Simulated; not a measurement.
The system is CuCl2.

```xyz
3
Lattice="-2.2549 2.2549 6.8599 2.2549 -2.2549 6.8599 2.2549 2.2549 -6.8599" Properties=species:S:1:pos:R:3 pbc="T T T"
Cu    0.0000    0.0000    0.0000
Cl    2.2549    0.0000    0.0000
Cl    0.0000    2.2549    0.0000
```

Measurements of this composition are mostly on another form, of space group No. 12.

```yaml
Program: an electronic-structure code
Task: single point
Functional: PBEsol
Potentials_or_basis: all-electron LAPW, scalar-relativistic
Cutoff: 310 eV (chosen from the basis error)
Basis_error_allowed: 0.001 eV/atom
k_mesh: 8 × 8 × 8
Occupations: fermi-dirac, width 0.05 eV
Spin: no spin polarisation
```

On this cell: pressure -0.9 GPa; largest force under 0.003 eV/Å; band gap on the k mesh none (metal or under the smearing width).

The same run follows on a disturbed copy (atoms moved at random, drawn with an rms of 0.05 Å):

```
Cu Cl
1.0
    -2.25486    2.25486    6.85990
     2.25486   -2.25486    6.85990
     2.25486    2.25486   -6.85990
Cu Cl
1 2
Direct
  0.99872 0.00092 0.99175
  0.99851 0.50922 0.51018
  0.49498 0.00372 0.50176
```

**Question.** What changes?

**Answer.** The energy (extrapolated to zero smearing) moves by +4.8 meV/atom; pressure -0.8 GPa; largest force 0.509 eV/Å; band gap on the k mesh none (metal or under the smearing width).

Forces on the atoms (eV/Å):
```
Cu   0.445  0.041  0.009
Cl  -0.509 -0.004 -0.006
Cl   0.065 -0.037 -0.003
```

Stress tensor (GPa, compression positive):
```
-1.16 -0.01  0.04
-0.01 -1.38  0.00
 0.04  0.00 -0.01
```

Caveats: an odd number of electrons without spin polarisation forces a metal; a magnetic or distorted state may lie lower; the run has no spin polarisation; semilocal functionals often make such compounds metallic where correlation or magnetic order opens a gap, which also shifts bond lengths.

Timing: of two timed runs behind this (PBEsol single point; inputs of 3 atoms), the shorter took 37 s of wall time and the longer 6.1 min, on 2 threads of Arm Neoverse V1. Launch command: `dft run input.yaml --threads 2 --pin off --max-ram 8192MiB --backend cpu --events-out ev --progress --plain --runs-dir out`. The hosts were shared with other jobs. The program was a development build.
